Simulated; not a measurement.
**LaNiSn: what a change of kpoints.mp_grid.kspacing, scf.max_iter does**

Level of theory: r2SCAN, no spin polarisation, scalar-relativistic; plane waves to 500 eV (PAW set soft_2), k-mesh 4×8×4. These are the settings of the reference run.

Cell:

```
La Ni Sn
1.0
     7.86359    0.00000    0.00000
     0.00000    4.74405    0.00000
     0.00000    0.00000    7.21284
La Ni Sn
4 4 4
Cartesian
  3.6508 1.1860 5.8714
  4.2128 3.5580 1.3415
  0.2810 3.5580 2.2649
  7.5826 1.1860 4.9479
  2.5920 3.5580 4.1398
  6.5238 3.5580 6.6795
  1.3397 1.1860 0.5334
  5.2715 1.1860 3.0730
  5.3351 3.5580 4.3607
  1.4033 3.5580 6.4585
  6.4603 1.1860 0.7543
  2.5285 1.1860 2.8521
```

The reference run of this cell is solved again as a single point with these keys changed:

| key | reference run | changed run |
| --- | --- | --- |
| kpoints.mp_grid.kspacing | not typed | 0.3 |
| scf.max_iter | not typed | 100 |

How does the changed run end?

It is refused before the calculation starts. Message: Error: invalid value for `kpoints.mp_grid.kspacing`: mutually exclusive with `grid` — set one or the other
